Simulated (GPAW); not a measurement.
Crystal: TiAs.

```
As Ti
1.0
     3.65000    0.00000    0.00000
    -1.82500    3.16099    0.00000
     0.00000    0.00000   12.30000
As Ti
4 4
Direct
  0.66667 0.33333 0.25000
  0.33333 0.66667 0.75000
  0.00000 0.00000 0.50000
  0.00000 0.00000 0.00000
  0.66667 0.33333 0.87500
  0.33333 0.66667 0.37500
  0.66667 0.33333 0.62500
  0.33333 0.66667 0.12500
```

* Program: GPAW 26.7.0
* Task: relaxation of cell and atoms
* Functional: LDA
* Potentials or basis: the program's PAW data sets (release 1.2.1) made for this functional
* Cutoff: 600 eV
* Basis: pw
* k mesh: 5 × 5 × 2
* Occupations: fermi-dirac, width 0.05 eV
* Spin: no spin polarisation

At the start: pressure -9.0 GPa; volume 17.74 Å³/atom.

Where does the relaxation end?

Over 15 steps the energy falls by 68.9 meV/atom and the volume is 16.36 Å³/atom (-7.8 %); space group P6_3/mmc (No. 194, to 0.05 Å).

Step by step:
| step | energy change (eV) | largest force (eV/Å) | pressure (GPa) | volume (Å³) |
| --- | --- | --- | --- | --- |
| 1 | 0.0000 | 0.8308 | -9.00 | 141.91 |
| 2 | -0.0795 | 0.7892 | -8.62 | 141.16 |
| 3 | -0.4199 | 1.0297 | -0.31 | 131.59 |
| 4 | -0.5092 | 0.0973 | -3.86 | 134.67 |
| 5 | -0.5226 | 0.2225 | -2.95 | 133.73 |
| 6 | -0.5366 | 0.2857 | -1.56 | 132.34 |
| 7 | -0.5460 | 0.2063 | -0.24 | 131.05 |
| 8 | -0.5490 | 0.0554 | 0.28 | 130.54 |
| 9 | -0.5495 | 0.0005 | 0.15 | 130.66 |
| 10 | -0.5498 | 0.0103 | 0.06 | 130.74 |
| 11 | -0.5500 | 0.0195 | -0.03 | 130.83 |
| 12 | -0.5508 | 0.0299 | -0.16 | 130.96 |
| 13 | -0.5514 | 0.0320 | -0.23 | 131.05 |
| 14 | -0.5517 | 0.0195 | -0.17 | 131.01 |
| 15 | -0.5516 | 0.0052 | -0.05 | 130.91 |

Final structure:
```
CELL_PARAMETERS angstrom
3.57003 0.00000 0.00000
-1.78501 3.09174 0.00000
0.00000 0.00000 11.86002
ATOMIC_POSITIONS crystal
As 0.66667 0.33333 0.25000
As 0.33333 0.66667 0.75000
As 0.00000 0.00000 0.50000
As 0.00000 0.00000 0.00000
Ti 0.66667 0.33333 0.88317
Ti 0.33333 0.66667 0.38317
Ti 0.66667 0.33333 0.61683
Ti 0.33333 0.66667 0.11683
```

Caveat: the k mesh is coarse (spacing up to 0.40 Å⁻¹), so the values aren't converged; the real-space grid changes only in steps as the cell moves.

Run time: the LDA cell relaxation behind this (8 atoms in its input) took 13 min on one thread of AMD EPYC 7B13 (Zen 3). The host was shared with other jobs, which can slow a run.
